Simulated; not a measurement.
Wanted: the native input for a run.

```yaml
Task: relaxation of cell and atoms
Functional: PBEsol
Dispersion: D3(BJ)
Potentials_or_basis: built-in PAW
Cutoff: "420 eV (not typed: the program's choice for these potentials)"
k_mesh: 11 × 11 × 11
Occupations: fermi-dirac, width 0.05 eV
Spin: no spin polarisation
```

The system is PdPt.

```
Pt Pd
1.0
     1.38340    0.79871    4.56037
    -1.38340    0.79871    4.56037
     0.00000   -1.59741    4.56037
Pt Pd
1 1
Direct
  0.50000 0.50000 0.50000
  0.00000 0.00000 0.00000
```

The cell comes from a database or a generator and needn't be the stable form of this composition.

The input as run:

input.yaml

```yaml
crystal:
  lattice:
    - [1.3834012978, 0.7987071117, 4.5603668681]
    - [-1.3834012978, 0.7987071117, 4.5603668681]
    - [0.0, -1.5974142234, 4.5603668681]
  atoms:
    - { symbol: Pt, position: [0.5, 0.5, 0.5] }
    - { symbol: Pd, position: [0.0, 0.0, 0.0] }
hamiltonian:
  xc: pbesol
  pseudopotentials: { kind: paw }
  dispersion: d3bj
kpoints:
  mp_grid: { grid: [11, 11, 11] }
scf:
  occupations: { method: fermi_dirac, width: 0.05 }
output:
  forces: true
  stress: true
  eigenvalues: true
relax:
  f_tol: 0.01
  max_steps: 40
  cell: { stress_tol: 0.05 }
```

Potentials or basis: built-in PAW.

The run is started by

```sh
$ dft run input.yaml --threads 2 --pin off --max-ram 5632MiB --backend cpu --events-out ev --progress --plain --runs-dir out
```

Results of the run:

- Relaxed volume: 14.30 Å³/atom
- Relaxed cell: a = 4.715 Å, b = 4.715 Å, c = 4.715 Å, α = 33.61°, β = 33.61°, γ = 33.61°
- Space group after relaxing (to 0.05 Å): R-3m (No. 166)
- Energy gained by relaxing: 35.7 meV/atom
- Ionic steps: 6
- Pressure after relaxing: 0.0 GPa
- Band gap on the k mesh: none (metal or under the smearing width)

Caveat: the plane-wave basis is chosen anew once the cell has moved, so the energies of steps on either side of that aren't comparable; pairwise dispersion overbinds metals, which lowers pressure and volume; the PAW data sets come from PBE, with cores solved anew for the run's functional, which leaves a small shift of forces and pressure.

It took 19 s on 2 threads of Arm Neoverse V1, with other jobs on the host, peak memory 0.39 GiB.
